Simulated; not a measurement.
# Si: one run, from forces to fields

One self-consistent run on Si (a structure type of another compound, with these elements put in), nothing relaxed, to see gap or metal, charges, bonding, and the stress on the cell.

Program: an electronic-structure code. Level of theory: DFT, r2SCAN, no spin polarisation, plane waves, PAW. These are calculated values, not measurements.

**Measured values to compare with.**

Silicon, diamond-cubic phase (Si-I, Fd-3m): measured properties

Q: What are the lattice dimensions?
A: X-ray diffraction at room temperature on 99.999% pure silicon compressed in helium gives a zero-pressure volume of 20.021 ± 0.001 Å³ per atom from a Vinet fit [2]. A Birch–Murnaghan fit to the same data gives about 0.01 Å³ less [2], so the choice of equation outweighs the quoted error. EXAFS on a reference crystal gives a Si–Si distance of 2.355 ± 0.003 Å [8]. A static calculation omits zero-point expansion, which enlarges the volume by roughly 0.5%; thermal expansion up to room temperature adds much less.

Q: How stiff is the crystal?
A: Phonon imaging of an undoped [100] platelet at ambient conditions gives C₁₁ = 165.7, C₁₂ = 63.9 and C₄₄ = 79.5 GPa, from a fit that leaves out the undetected fast transverse mode [6]. At 7.75 GPa the constants are 196.9, 104 and 80 GPa [6]. The ambient set implies a bulk modulus near 98 GPa, the usual value. The Vinet fit gives 101.5 ± 0.3 GPa with a pressure derivative of 3.43 ± 0.05 [2]; this derivative is unusually low (about 4.2 is usual), and since the two parameters are correlated, they are best used together. For the third-order combination C₁₁₁ + 2C₁₁₂, phonon imaging gives −1860 GPa, beside −1854 and −1729 GPa quoted from earlier experiments [6].

Q: What is the band gap?
A: The indirect optical gap is 1.1230 ± 0.0023 eV at 293 K, measured by transmittance on a non-irradiated, high-resistivity phosphorus-doped crystal [1]. It is the intercept of a straight line fitted to the square root of the absorption coefficient between 1.2 and 1.3 eV [1], so it still contains phonon and exciton energies. Electron–phonon coupling places the gap below that of a static lattice: zero-point motion lowers it by roughly 0.06 eV, and warming to room temperature by roughly another 0.05 eV.

Q: What other spectroscopic values are there?
A: Second-derivative ellipsometry at room temperature places the E₁ and E₂ critical points at 3.4 and 4.3 eV; the silicon wafer lay under a suboxide layer, and the source assigns both features to the wafer [4]. The refractive index, derived from reflectance, is 3.476 ± 0.014 at 1543 nm and 3.441 ± 0.025 at 2140 nm [3]. At 2504 and 3011 nm it is 3.31 and 3.30, each ± 0.16 [3]; this apparent drop lies within the error and should not be read as dispersion. The Raman line of a silicon substrate beneath ReS₂ lies at 520.7 cm⁻¹ at room temperature [5]. In photoemission from clean p-type Si(100), the Si 2p level lies 98.90 ± 0.05 eV below the valence-band edge, which was found by linear extrapolation [7].

Q: Up to what pressure does this phase persist?
A: On compression in helium at room temperature, diffraction peaks of the β-tin and Imma phases appear at 13.1 GPa, alongside those of the diamond phase [2]. This is an onset on loading, and the equilibrium transition pressure may be lower.

Sources

[1] "Influence of radiation damage on the absorption of near-infrared light in silicon" (2019, arXiv:1905.03874)
[2] "Quasi-hydrostatic equation of state of silicon up to 1 megabar at ambient temperature" (2019, doi:10.1038/s41598-019-51931-1)
[3] "Tunable Optical Coherence Tomography in the Infrared Range Using Visible Photons" (2017, arXiv:1710.02343)
[4] "Investigation of physical and electrical properties of a suboxide layer at Si/Si-hexafluoride interface" (2024, doi:10.1038/s41598-024-63377-1)
[5] "Raman vibrational spectra of bulk to monolayer ReS2 with lower symmetry" (2015, arXiv:1502.02835)
[6] "Equation of State, Stability, Anisotropy and Nonlinear Elasticity of Diamond-Cubic (ZB) Silicon by Phonon Imaging at High Pressure" (2010, arXiv:1007.2730)
[7] "Effects of Annealing Ambient on the Characteristics of LaAlO3 Films Grown by Atomic Layer Deposition" (2017, doi:10.1186/s11671-017-1889-z)
[8] "High resolution scanning tunnelling microscopy and extended x-ray-absorption fine structure study of the (533) silicide structure on Cu(001)" (2013, arXiv:1308.2076)

Compared below:

From “Enhanced near-infrared absorber: two-step fabricated structured black silicon and its device application”, 2018, pmc:6179974, for a bulk crystal of Si at 300 K: band gap 1.12 eV (indirect).

The results are compared with them further down.

## (1) The system as given

The structure is cubic, space group Fd-3m (No. 227). Conventional cell: a = 5.467 Å, b = 5.467 Å, c = 5.467 Å, α = 90.00°, β = 90.00°, γ = 90.00°. Si (site symmetry -43m) has 4 Si at 2.37 Å as nearest neighbours.

As a file:

```
Si
1.0
     0.00000    2.73334    2.73334
     2.73334    0.00000    2.73334
     2.73334    2.73334    0.00000
Si
2
Direct
  0.00000 0.00000 0.00000
  0.25000 0.25000 0.25000
```

Its first density is an earlier solution for the same cell, read from a checkpoint.

## (2) The calculation

Input file input.yaml:

```yaml
crystal:
  lattice:
    - [0.0, 2.733336, 2.733336]
    - [2.733336, 0.0, 2.733336]
    - [2.733336, 2.733336, 0.0]
  atoms:
    - { symbol: Si, position: [0.0, 0.0, 0.0] }
    - { symbol: Si, position: [0.25, 0.25, 0.25] }
  symmetry: { tolerance: 0.0003 }
kpoints:
  mp_grid: { grid: [8, 8, 8], shift: [0, 0, 0] }
  band_path:
    path:
      - [0.375, 0.375, 0.75]
      - [0.0, 0.0, 0.0]
      - [0.5, 0.5, 0.5]
      - [0.5, 0.25, 0.75]
      - [0.5, 0.0, 0.5]
    npoints: 13
magnetization:
  spin_polarized: false
scf:
  occupations: { method: fermi_dirac }
  lower_state_search: "off"
  max_iter: 200
hamiltonian:
  pseudopotentials: { kind: paw }
  xc: r2scan
basis:
  ecutwfc: 500
  fft_grid_basis: typed
output:
  forces: true
  stress: true
  eigenvalues: true
  bader: true
  populations: true
  elf: true
  write_potential: true
  volumetric_format: npy
  dos:
    e_range: [-12, 8]
    de: 0.05
    projected: { site_lists: { Si: [Si] } }
checkpoint:
  read: saved_state
```

What it wrote:

```text
Warning: RAYON_NUM_THREADS=1 ignored (pool sized by the plan → 1); use --threads N
Engine: dft, x86_64-unknown-linux-gnu
Pseudopotentials: kind: paw
Pseudopotential: Si, paw, valence charge 4, recommended cutoff 500 eV (meta_gga), Si.paw
Functional definition: r2SCAN
  parameter k0 = 0.174
  parameter k1 = 0.065
  parameter a1 = 4.9479
  exchange = r2scan_x(k0 = k0, k1 = k1, a1 = a1)
  correlation = r2scan_c
Crystal: 2 atoms, lattice volume = 40.842 Å³
Basis set: ecut = 500 eV, 1037 PW (Γ), exchange–correlation on 120×120×120 points (64 copies of the dense FFT grid, shifted against one another)
Bands: 8, of which v1, the nominal top of the filled ones, is band 4 counted from 1 (3 counted from 0)
Symmetry: 48 space group operations
Space group: Fd-3m (ITA 227), of the structure as read, at distance tolerance 1.0e-3 Å
k-points: 29 of 512
Non-local potential: Si, projectors of the file, l = 0: 2, l = 1: 2, l = 2: 2
PAW form: soft (Blöchl's): semilocal exchange-correlation on the pseudo side does not see the compensation charge
PAW frozen core: Si, regenerated for the run's functional (the file was generated under x = pbe(κ = 0.804, μ = 0.2195149727645171), c = pbe(β = 0.06672455060314922))
PAW one-centre angular grid: Si, 302 points (default); XC on 160 Gauss nodes
Initial density: read from a saved state, or passed on in memory by an earlier SCF of this step, an earlier step, the calling program or the single point that the run made first
Initial wavefunctions: pseudopotential atomic-orbital guess
Functional: x = r2scan, c = r2scan; τ floored in thin density (d = 2e-4 eV/Å³)
iter 1 solved again at ethr=9.91e-7 eV; its pass at ethr=3.10e-3 eV (dr2=7.92e-5 eV) is discarded
SCF iter   1: F=-1278.128294 eV  HF=-1278.128356 eV  |F-HF|=6.18e-5  |Δ(HF+E_count)|=         —  Δρ=3.07e-4  dr2=4.32e-5  dr2_τ=2.14e-4  ethr=9.91e-7  ⟨swp⟩=2.9  Hψ=2677  notcnv=0
preconditioner: auto → none  [insulator: Δε(μ)=0.827 eV  Ē_g=9.973 eV  σ=0.100 eV  W_gap=0.97  n_scr=8 (ndim 8)  ℏωp=16.4 eV  f_vac=0.000  D(μ)=0.01/eV (n_scr^D=0)  ε∞_Penn≈3.7]
SCF iter   2: F=-1278.128332 eV  HF=-1278.128330 eV  |F-HF|=1.88e-6  |Δ(HF+E_count)|=   2.64e-5  Δρ=1.30e-4  dr2=5.84e-6  dr2_τ=6.12e-8  ethr=5.40e-7  ⟨swp⟩=2.0  Hψ=353  notcnv=0
SCF iter   3: F=-1278.128332 eV  HF=-1278.128332 eV  |F-HF|=3.97e-7  |Δ(HF+E_count)|=   1.97e-6  Δρ=2.15e-5  dr2=1.11e-7  dr2_τ=6.20e-9  ethr=7.30e-8  ⟨swp⟩=2.0  Hψ=348  notcnv=0
SCF iter   4: F=-1278.128332 eV  HF=-1278.128332 eV  |F-HF|=6.30e-9  |Δ(HF+E_count)|=   4.20e-7  Δρ=1.58e-6  dr2=9.82e-10  dr2_τ=1.27e-10  ethr=1.25e-9  ⟨swp⟩=9.4  Hψ=1714  notcnv=0
SCF 1 converged in 4 iterations: F = -1278.128332 eV  dr2 = 9.82e-10
NSCF: frozen V_eff on 53 k-points
SCF converged after 4 iterations
Free energy (F): -1278.128332 eV
Harris-Foulkes:  -1278.128332 eV  (|F-HF|=6.30e-9)
Internal energy: -1278.127870 eV  (E = F + TS)
E sigma→0 (E₀):  -1278.128101 eV
Entropy (-TS):   -0.000462 eV (-0.231 meV/atom)
Fermi energy:    6.324425 eV
--- Per-component energies (eV) ---
  E_band       = 5.687690
  E_kinetic    = 80.402060
  E_local      = -54.520675  (includes V_loc(G=0)·N_el)
  E_nonlocal   = 49.824462
  E_hartree    = 15.135945
  E_xc         = -102.819577
  E_vxc        = -99.226613  (∫ρ·V_xc dr)
  E_paw        = -1038.969208  (= ΣΔE_a)
  E_vpaw       = -4.947362  (= ΣTr[D̂ρ^β])
  E_aug_tail   = 0.000008  (compensation charges beyond the density's cutoff)
  E_vtau       = 3.884114  (kinetic-family band-sum trace: ∫τ·v_τ [+ j·A + Jᵃ·Aᵃ] dr)
  E_ewald      = -227.028019
  E_core_change = -0.152866  (= ΣΔE_core)
  E_smearing   = -0.000462  (= −TS)
  E_closure    = -0.000000  (closes the sum)
  Σ components = -1278.128332   (vs F -1278.128332, Δ=0.00e0)
--- Forces (eV/Å), atoms counted from 1 ---
  atom   1  Si     0.00000000    -0.00000000     0.00000000
  atom   2  Si     0.00000000     0.00000000    -0.00000000
  max |Σ_I F_I| component: 5.55e-17 eV/Å
--- Stress (GPa, compression-positive) ---
       -1.162492      -0.000000       0.000000
        0.000000      -1.162492       0.000000
       -0.000000      -0.000000      -1.162492
  P = ⅓ Tr σ = -1.1625 GPa (-11.625 kbar)
--- Band table (eV; the first three rows and the last of 29) ---
  k-point 0: bands = ["-6.4480", "5.9477", "5.9477", "5.9477", "8.6816", "8.6816", "8.6816", "9.6841"]
  k-point 1: bands = ["-6.2366", "4.3153", "5.6473", "5.6473", "8.6815", "9.1237", "9.1237", "11.0293"]
  k-point 2: bands = ["-5.6205", "1.9088", "5.1540", "5.1540", "8.2324", "9.6749", "9.6749", "13.3249"]
  k-point 28: bands = ["-1.9892", "-1.9892", "2.0009", "2.0009", "10.5356", "10.5356", "11.2892", "11.2892"]
--- Löwdin populations: 2 sites ---
  site symbol       q [e]
     0     Si      3.9608
     1     Si      3.9608
  spilling = 0.009795 (of n_electrons = 8.000000)
--- Bader charges: 2 sites ---
  site symbol  charge [e]  shift [e]
     0     Si      0.0000     0.0000
     1     Si      0.0000     0.0000
  estimated error of the sums over rays = 1.0e-4 e
```

Run time: 20 s. Hardware: 1 thread of an x86-64 CPU, shared host; peak memory 0.42 GiB.

## (3) How far from equilibrium

All forces vanish by the symmetry of the sites.

Principal stresses (compression positive): -1.16, -1.16, -1.16 GPa; their mean, the pressure, is -1.16 GPa.

## (4) Band structure

From bands.tsv, levels at the corners of the path, in eV from the valence-band top on the path:

```
point  band 2  band 3  band 4  band 5  band 6  band 7
    K   -7.49   -4.40   -2.52    1.45    4.44    7.88
    Γ    0.00    0.00    0.00    2.73    2.73    2.73
    L   -7.18   -1.26   -1.26    1.80    3.58    3.58
    W   -7.94   -3.95   -3.95    4.59    4.59    5.34
    X   -8.10   -2.96   -2.96    0.94    0.94   10.69
```

The same bands between the corners:

```
distance (1/Å)  band 4  band 5
          0.00   -2.52    1.45
          0.19   -2.05    1.98
          0.38   -1.49    2.60
          0.56   -0.91    3.13
          0.75   -0.43    3.31
          0.94   -0.14    3.02
          1.13   -0.01    2.77
          1.30   -0.03    2.79
          1.45   -0.26    2.76
          1.60   -0.57    2.50
          1.76   -0.86    2.22
          1.91   -1.08    1.99
          2.06   -1.21    1.85
          2.21   -1.26    1.80
          2.34   -1.36    2.17
          2.46   -1.65    2.76
          2.59   -2.10    3.22
          2.71   -2.65    3.55
          2.84   -3.22    3.88
          2.96   -3.73    4.35
          3.07   -3.94    4.37
          3.16   -3.84    3.55
          3.25   -3.68    2.76
          3.34   -3.46    2.05
          3.42   -3.22    1.48
          3.51   -3.04    1.08
          3.60   -2.96    0.94
```

## (5) Density of states

Counts of states in windows (eV from the Fermi level; tetrahedra), total and projected:

```
from    to  total  Si s  Si p
-4.5  -4.0   0.56  0.05  0.51
-4.0  -3.5   0.57  0.05  0.52
-3.5  -3.0   0.72  0.04  0.68
-3.0  -2.5   0.70  0.03  0.66
-2.5  -2.0   0.67  0.02  0.63
-2.0  -1.5   0.55  0.01  0.53
-1.5  -1.0   0.25  0.00  0.24
-1.0  -0.5   0.09  0.00  0.09
-0.5   0.0   0.00  0.00  0.00
 0.0   0.5   0.00  0.00  0.00
 0.5   1.0   0.08  0.02  0.04
 1.0   1.5   0.22  0.06  0.13
 1.5   2.0   0.48  0.13  0.27
 2.0   2.5   0.96  0.24  0.56
 2.5   3.0   0.54  0.11  0.32
```

The bands computed are complete only to about 3.4 eV above the Fermi level.

## (6) Charges

Gathered by element (positive charge: electrons given up): Löwdin charges also hold the electrons that the projection spills.

```
element  atoms  Bader charge (e)  Bader volume (Å³)  Löwdin charge (e)
     Si      2              0.00               20.4              +0.04
```

## (7) Real-space fields

Maps in the plane spanned by b and c at height 0.250 along a (axes of the input's cell), one cell: b runs left to right (12 points from zero), c bottom to top (12 points), 60° apart. Near the nuclei they are pseudo-fields.

Valence density. Values in e/Å³, 12 rows by 12 columns:
```
0.33 0.34 0.31 0.26 0.23 0.21 0.23 0.26 0.31 0.34 0.33 0.30
0.33 0.31 0.25 0.19 0.14 0.12 0.12 0.14 0.19 0.25 0.31 0.33
0.38 0.34 0.25 0.16 0.10 0.07 0.06 0.07 0.10 0.16 0.25 0.34
0.40 0.40 0.31 0.19 0.10 0.06 0.04 0.04 0.06 0.10 0.19 0.31
0.40 0.47 0.40 0.26 0.14 0.07 0.04 0.03 0.04 0.07 0.14 0.26
0.38 0.49 0.49 0.38 0.23 0.12 0.06 0.04 0.04 0.06 0.12 0.23
0.33 0.37 0.36 0.37 0.33 0.21 0.12 0.07 0.06 0.07 0.12 0.21
0.33 0.26 0.13 0.13 0.26 0.33 0.23 0.14 0.10 0.10 0.14 0.23
0.38 0.37 0.13 0.04 0.13 0.37 0.38 0.26 0.19 0.16 0.19 0.26
0.40 0.49 0.36 0.13 0.13 0.36 0.49 0.40 0.31 0.25 0.25 0.31
0.40 0.47 0.49 0.37 0.26 0.37 0.49 0.47 0.40 0.34 0.31 0.34
0.38 0.40 0.40 0.38 0.33 0.33 0.38 0.40 0.40 0.38 0.33 0.33
```

ELF. Values, 12 rows by 12 columns:
```
0.56 0.76 0.81 0.77 0.62 0.51 0.62 0.77 0.81 0.76 0.56 0.40
0.56 0.61 0.64 0.60 0.49 0.35 0.35 0.49 0.60 0.64 0.61 0.56
0.81 0.76 0.64 0.48 0.30 0.18 0.13 0.18 0.30 0.48 0.64 0.76
0.90 0.90 0.81 0.60 0.30 0.11 0.05 0.05 0.11 0.30 0.60 0.81
0.90 0.93 0.90 0.77 0.49 0.18 0.05 0.02 0.05 0.18 0.49 0.77
0.81 0.88 0.88 0.81 0.62 0.35 0.13 0.05 0.05 0.13 0.35 0.62
0.56 0.56 0.57 0.55 0.56 0.51 0.35 0.18 0.11 0.18 0.35 0.51
0.56 0.26 0.25 0.25 0.26 0.56 0.62 0.49 0.30 0.30 0.49 0.62
0.81 0.55 0.26 0.62 0.25 0.55 0.81 0.77 0.60 0.48 0.60 0.77
0.90 0.88 0.57 0.26 0.25 0.57 0.88 0.90 0.81 0.64 0.64 0.81
0.90 0.93 0.88 0.55 0.26 0.56 0.88 0.93 0.90 0.76 0.61 0.76
0.81 0.90 0.90 0.81 0.56 0.56 0.81 0.90 0.90 0.81 0.56 0.56
```

Atoms within 0.2 Å of the plane, in fractions of b and c: Si at (0.25, 0.25).

At the density minimum on some short contacts:

```
contact  length (Å)  minimum at (fraction)  density (e/Å³)  ELF
Si1–Si2       2.367             none clear               –    –
```

## (8) Outcome

```
           quantity              value
      largest force         0.000 eV/Å
           pressure           -1.2 GPa
gap (mesh and path)  0.83 eV, indirect
   least direct gap            2.73 eV
```

What this shows: The levels show a gap of 0.83 eV, with the least direct gap at 2.73 eV. Gaps from semilocal functionals tend to lie below the measured ones. The pressure of -1.2 GPa says the cell is too large.

A measured gap of Si is 1.12 eV (indirect; 300 K; “Enhanced near-infrared absorber: two-step fabricated structured black silicon and its device application”, 2018, pmc:6179974); the calculated 0.83 eV misses it by -25.9 %. The calculation is for zero temperature, without spin-orbit coupling, at a pressure of -1.2 GPa, and reads a Kohn-Sham gap on the points sampled.
